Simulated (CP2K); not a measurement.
Runs of CP2K 2026.2 on CoO. The structure is cubic, space group Fm-3m (No. 225). The conventional cell has a = 4.263 Å, b = 4.263 Å, c = 4.263 Å, α = 90.00°, β = 90.00°, γ = 90.00°. Around Co (site symmetry m-3m) lie 6 O at 2.13 Å. Around O (site symmetry m-3m) lie 6 Co at 2.13 Å. 

```csv
level,cutoff of the non-local correlation (Ry),pressure (GPa),moment (μB)
PBEsol,-,-9.1,3.00
PBE,-,-0.3,2.99
rev-vdW-DF2,300,(a),2.97
LDA,-,-15.9,3.00
```

Alike in all rows: task atomic charges; potentials or basis POTENTIAL_UZH Co GTH-PBE-q17, O GTH-PBE-q6; TZVP-MOLOPT-PBE-GTH basis; spin collinear, ferromagnetic start; cell as given; k mesh 11 × 11 × 11; smearing fermi-dirac 0.05 eV.

Task: Fill in the values left out.

Result: (a) -4.3.

Caveats: the basis of atomic orbitals isn't converged, which shifts pressures, moduli and gaps; a cell with one magnetic atom can't hold antiferromagnetic order, which such compounds often take; the potentials were made for another functional, which shifts forces and pressure (some runs).

Run times: 4 timed runs behind this (inputs of 2 atoms) took 2.3 to 3.6 min of wall time each, on one thread of Arm Neoverse V2. Launch command: `OMP_NUM_THREADS=1 cp2k.psmp -i coo_charges.inp -o coo_charges.out`. The hosts were shared with other jobs.
